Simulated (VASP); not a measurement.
# CdO (Monteponite) (Fm-3m) in VASP: further runs, part 3 of 3

VASP 6.6.1. The steps go on from the part before.

**5. Single point, LDA (grid = ENCUT=350 dk=1.6 cell=2x2x1 ISMEAR=0 SIGMA=0.05 LREAL=Auto EDIFF=1e-06)**

Input file INCAR:

```
SYSTEM = CdO
PREC = Accurate
ENCUT = 350
EDIFF = 1E-6
ISMEAR = 0
SIGMA = 0.05
LREAL = Auto
LASPH = .TRUE.
NELM = 120
ALGO = Fast
ISIF = 2
LWAVE = .FALSE.
LCHARG = .FALSE.
NBANDS = 44
```

Input file KPOINTS:

```
regular mesh
0
G
  2 2 2
  0 0 0
```

Input file POSCAR:

```
CdO
1.0
    0.0000000000      4.6990000000      4.6990000000
    4.6990000000      0.0000000000      4.6990000000
    2.3495000000      2.3495000000      0.0000000000
Cd O
4 4
Direct
    0.0000000000      0.0000000000      0.0000000000
    0.0000000000      0.5000000000      0.0000000000
    0.5000000000      0.0000000000      0.0000000000
    0.5000000000      0.5000000000      0.0000000000
    0.2500000000      0.2500000000      0.5000000000
    0.2500000000      0.7500000000      0.5000000000
    0.7500000000      0.2500000000      0.5000000000
    0.7500000000      0.7500000000      0.5000000000
```

Potentials or basis: VASP PAW LDA potentials, release 64 (Cd, O).

The run is started by

```
$ cat potpaw_LDA.64/Cd/POTCAR potpaw_LDA.64/O/POTCAR > POTCAR
$ mpirun -np 1 vasp_std > vasp.out
```

OUTCAR:

```text
SYSTEM = CdO
   PREC = Accurate
   ENCUT = 350
   EDIFF = 1E-6
   ISMEAR = 0
   LREAL = Auto
   LASPH = .TRUE.
   NELM = 120
   ISIF = 2

 Found      6 irreducible k-points:

 Following reciprocal coordinates:
            Coordinates               Weight
  0.000000  0.000000  0.000000      1.000000
  0.500000  0.000000  0.000000      2.000000
  0.500000  0.500000  0.000000      1.000000
  0.000000  0.000000  0.500000      1.000000
  0.500000  0.000000  0.500000      2.000000
  0.500000  0.500000  0.500000      1.000000
   k-points           NKPTS =      6   k-points in BZ     NKDIM =      6   number of bands    NBANDS=     44
   number of dos      NEDOS =    301   number of ions     NIONS =      8
   total plane-waves  NPLWV =  35280
   dimension x,y,z NGX =    42 NGY =   42 NGZ =   20
   dimension x,y,z NGXF=    84 NGYF=   84 NGZF=   40
   ions per type =               4   4
   NGX,Y,Z   is equivalent  to a cutoff of  10.51, 10.51, 10.01 a.u.
   NGXF,Y,Z  is equivalent  to a cutoff of  21.01, 21.01, 20.01 a.u.
 SYSTEM =  CdO
   PREC   = accura    normal or accurate (medium, high low for compatibility)
   ISTART =      0    job   : 0-new  1-cont  2-samecut
   ICHARG =      2    charge: 1-file 2-atom 10-const
[... 65 lines left out ...]
  band No.  band energies     occupation
      1     -15.3316      2.00000
      2     -14.6451      2.00000
      3     -14.4782      2.00000
      4     -14.4782      2.00000
      5      -5.9227      2.00000
      6      -5.9227      2.00000
[... 271 lines left out ...]
     43      10.6014      0.00000
     44      10.6038      0.00000

------------------------ aborting loop because EDIFF is reached ----------------------------------------

  FORCE on cell =-STRESS in cart. coord.  units (eV):
  Direction    XX          YY          ZZ          XY          YZ          ZX
  --------------------------------------------------------------------------------------
  -------------------------------------------------------------------------------------
  Total       -8.8255150     -8.8255150    -12.0292788      1.5317194      0.0000000     -0.0000000
  in kB     -136.2806837   -136.2806837   -185.7521450     23.6523039      0.0000000     -0.0000000
  external PRESSURE =    -152.7711708 kB  Pullay stress =       0.0000000 kB

 VOLUME and BASIS-vectors are now :
 -----------------------------------------------------------------------------
  energy-cutoff  :      350.00
  volume of cell :      103.76
      direct lattice vectors                 reciprocal lattice vectors
     0.000000000  4.699000000  4.699000000    -0.106405618  0.106405618  0.106405618
     4.699000000  0.000000000  4.699000000     0.106405618 -0.106405618  0.106405618
     2.349500000  2.349500000  0.000000000     0.212811236  0.212811236 -0.212811236

 POSITION                                       TOTAL-FORCE (eV/Angst)
 -----------------------------------------------------------------------------------
      0.00000      0.00000      0.00000         0.000000     -0.000000     -0.000000
      2.34950      0.00000      2.34950        -0.000000      0.000000      0.000000
      0.00000      2.34950      2.34950         0.000000     -0.000000      0.000000
      2.34950      2.34950      4.69900         0.000000      0.000000     -0.000000
      2.34950      2.34950      2.34950        -0.000000     -0.000000      0.000000
      4.69900      2.34950      4.69900        -0.000000      0.000000     -0.000000
      2.34950      4.69900      4.69900        -0.000000     -0.000000      0.000000
      4.69900      4.69900      7.04850        -0.000000      0.000000     -0.000000
 -----------------------------------------------------------------------------------
    total drift:                               -0.000000     -0.000000      0.000000

  FREE ENERGIE OF THE ION-ELECTRON SYSTEM (eV)
  ---------------------------------------------------
  free  energy   TOTEN  =       -36.6578588111 eV

  energy  without entropy=      -36.6440103811  energy(sigma->0) =      -36.65093460
```

OSZICAR:

```text
N       E                     dE             d eps       ncg     rms          rms(c)
DAV:   1     0.534710504113E+03    0.53471E+03   -0.32282E+04   536   0.126E+03
DAV:   2    -0.716371388847E+01   -0.54187E+03   -0.52130E+03   564   0.391E+02
DAV:   3    -0.429862696244E+02   -0.35823E+02   -0.35533E+02   616   0.107E+02
DAV:   4    -0.433269674921E+02   -0.34070E+00   -0.34024E+00   568   0.107E+01
DAV:   5    -0.433293646458E+02   -0.23972E-02   -0.23970E-02   580   0.751E-01    0.211E+01
RMM:   6    -0.371300261969E+02    0.61993E+01   -0.24606E+01   543   0.176E+01    0.204E+01
RMM:   7    -0.368135106183E+02    0.31652E+00   -0.14594E+00   541   0.623E+00    0.962E+00
RMM:   8    -0.366780114442E+02    0.13550E+00   -0.47950E-01   542   0.346E+00    0.342E+00
RMM:   9    -0.366601569010E+02    0.17855E-01   -0.29108E-02   560   0.108E+00    0.471E-01
RMM:  10    -0.366581725728E+02    0.19843E-02   -0.25674E-02   577   0.485E-01    0.341E-01
RMM:  11    -0.366579041166E+02    0.26846E-03   -0.11990E-03   559   0.193E-01    0.589E-02
RMM:  12    -0.366578570526E+02    0.47064E-04   -0.43139E-04   571   0.105E-01    0.402E-02
RMM:  13    -0.366578590050E+02   -0.19523E-05   -0.40706E-05   574   0.321E-02    0.777E-03
RMM:  14    -0.366578588111E+02    0.19393E-06   -0.75431E-06   391   0.845E-03
   1 F= -.36657859E+02 E0= -.36650935E+02  d E =-.138484E-01
```

Wall time 39 s (1 thread of AMD EPYC 7R43 (Zen 3), shared host); peak memory 0.12 GiB.

The run converged, but a check on its numbers failed (symmetry, net force, bounds or a known fault of this set-up), so they aren't taken as properties of the crystal.

Caveat: the k mesh is coarse (spacing up to 1.16 Å⁻¹), so the values aren't converged; the cutoff lies under the usual one of these potentials, so the numbers hold a large basis-set error; the result breaks the symmetry of the cell; the run breaks the cell's symmetry a little.

**6. Single point, LDA (grid = ENCUT=350 dk=0.9 cell=2x2x1 ISMEAR=0 SIGMA=0.05 LREAL=Auto EDIFF=1e-06)**

INCAR is that of step 5.

Input file KPOINTS:

```
regular mesh
0
G
  3 3 3
  0 0 0
```

POSCAR is that of step 5.

Potentials or basis: VASP PAW LDA potentials, release 64 (Cd, O).

The run is started by

```
$ cat potpaw_LDA.64/Cd/POTCAR potpaw_LDA.64/O/POTCAR > POTCAR
$ mpirun -np 1 vasp_std > vasp.out
```

Run time: 50 s. Hardware: 1 thread of AMD EPYC 7R43 (Zen 3), shared host; peak memory 0.13 GiB.

The run converged, but a check on its numbers failed (symmetry, net force, bounds or a known fault of this set-up), so they aren't taken as properties of the crystal.

Caveat: the k mesh is coarse (spacing up to 0.77 Å⁻¹), so the values aren't converged; the cutoff lies under the usual one of these potentials, so the numbers hold a large basis-set error; the result breaks the symmetry of the cell; the run breaks the cell's symmetry a little.

**7. Summary**

```csv
level,gap on the mesh (eV),pressure (GPa),relaxed volume (Å³/atom)
optPBE-vdW,none,0.0,13.73
optB88-vdW,none,0.0,13.46
BEEF-vdW,none,0.0,13.91
```

Alike in all rows: task relaxation of cell and atoms; potentials or basis VASP PAW PBE potentials, release 64 (Cd, O); no spin polarisation; cell relaxed; k mesh 10 × 10 × 10; cutoff (eV) 600; smearing fermi-dirac 0.05 eV.

Caveats: the PAW data sets were made with another functional, which shifts forces and pressure a little; this crystal is a semiconductor, whose small gap the functional closes, so the metal is an error of the method.

Absolute energies hang on the potentials; compare differences alone.
